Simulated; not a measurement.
The system is SnS.

```
Sn S
1.0
     2.07400   -5.74000    0.00000
     2.07400    5.74000    0.00000
     0.00000    0.00000    4.17700
Sn S
2 2
Direct
  0.12000 0.88000 0.75000
  0.88000 0.12000 0.25000
  0.34900 0.65100 0.75000
  0.65100 0.34900 0.25000
```

Measurements of this composition are mostly on another form, of space group No. 62.

* Program: an electronic-structure code
* Task: relaxation of cell and atoms
* Functional: PBEsol
* Dispersion: D4
* Potentials or basis: built-in PAW
* Cutoff: 420 eV (not typed: the program's choice for these potentials)
* k mesh: 7 × 7 × 7
* Occupations: fermi-dirac, width 0.05 eV
* Spin: no spin polarisation

At the start: volume 24.86 Å³/atom.

Q: How do energy, volume and symmetry change on relaxing?

A: It ends after 7 steps and the volume is 22.31 Å³/atom (-10.3 %); space group Cmcm (No. 63, to 0.05 Å).

The path:
```
step  energy change (eV)  largest force (eV/Å)  volume (Å³)
   1              0.0000                0.4905        99.45
   2             -0.1638                0.4391        87.55
   3             -0.1871                0.1738        87.76
   4             -0.1990                0.0246        90.41
   5             -0.2015                0.0405        89.27
   6             -0.2017                0.0076        89.23
   7             -0.2000                0.0070        89.23
```

Final structure:
```
CELL_PARAMETERS angstrom
2.00370 -5.56159 0.00000
2.00370 5.56159 0.00000
0.00000 0.00000 4.00365
ATOMIC_POSITIONS crystal
Sn 0.12169 0.87831 0.75000
Sn 0.87831 0.12169 0.25000
S 0.35433 0.64567 0.75000
S 0.64567 0.35433 0.25000
```

Caveat: the plane-wave basis is chosen anew once the cell has moved, so the energies of steps on either side of that aren't comparable; the volume moved by -10 % from the deposited cell, more than functionals usually miss; the PAW data sets come from PBE, with cores solved anew for the run's functional, which leaves a small shift of forces and pressure.

Run time: the PBEsol+D4 cell relaxation behind this (4 atoms in its input) took 42 s of wall time on 2 threads of Intel Xeon at 2.7 GHz, with a peak memory of 0.52 GiB. Launch command: `dft run input.yaml --threads 2 --pin off --max-ram 5632MiB --backend cpu --events-out ev --progress --plain --runs-dir out`. The host was shared, and the program was a development build.
